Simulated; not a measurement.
The system is NbB2.

```
Nb B
1.0
     3.08600    0.00000    0.00000
    -1.54300    2.67255    0.00000
     0.00000    0.00000    3.30600
Nb B
1 2
Direct
  0.00000 0.00000 0.00000
  0.66667 0.33333 0.50000
  0.33333 0.66667 0.50000
```

* Program: an electronic-structure code
* Task: relaxation of cell and atoms
* Functional: LDA
* Potentials or basis: built-in PAW
* Cutoff: 420 eV (not typed: the program's choice for these potentials)
* k mesh: 10 × 10 × 8
* Occupations: fermi-dirac, width 0.05 eV
* Spin: no spin polarisation

At the start: volume 9.09 Å³/atom.

Where does the relaxation end?

It ends after 5 steps and the volume is 8.94 Å³/atom (-1.7 %); space group P6/mmm (No. 191, to 0.05 Å).

The path:
```
step  energy change (eV)  largest force (eV/Å)  volume (Å³)
   1              0.0000                0.0000        27.27
   2             -0.0077                0.0000        26.71
   3             -0.0082                0.0000        26.82
   4             -0.0082                0.0000        26.81
   5             -0.0076                0.0000        26.81
```

Final structure:
```
Nb B
1.0
     3.07423    0.00000    0.00000
    -1.53711    2.66236    0.00000
     0.00000    0.00000    3.27600
Nb B
1 2
Direct
  0.00000 0.00000 0.00000
  0.66667 0.33333 0.50000
  0.33333 0.66667 0.50000
```

Caveat: the plane-wave basis is chosen anew once the cell has moved, so the energies of steps on either side of that aren't comparable; the PAW data sets come from PBE, with cores solved anew for the run's functional, which leaves a small shift of forces and pressure.

Cost: the LDA cell relaxation behind this (3 atoms in its input) took 2.8 s of wall time on 2 threads of Intel Xeon Platinum 8375C (Ice Lake), with a peak memory of 0.39 GiB. The command was `dft run input.yaml --threads 2 --pin off --max-ram 5632MiB --backend cpu --events-out ev --progress --plain --runs-dir out`. The host was shared, so the time is rough. The program was a development build.
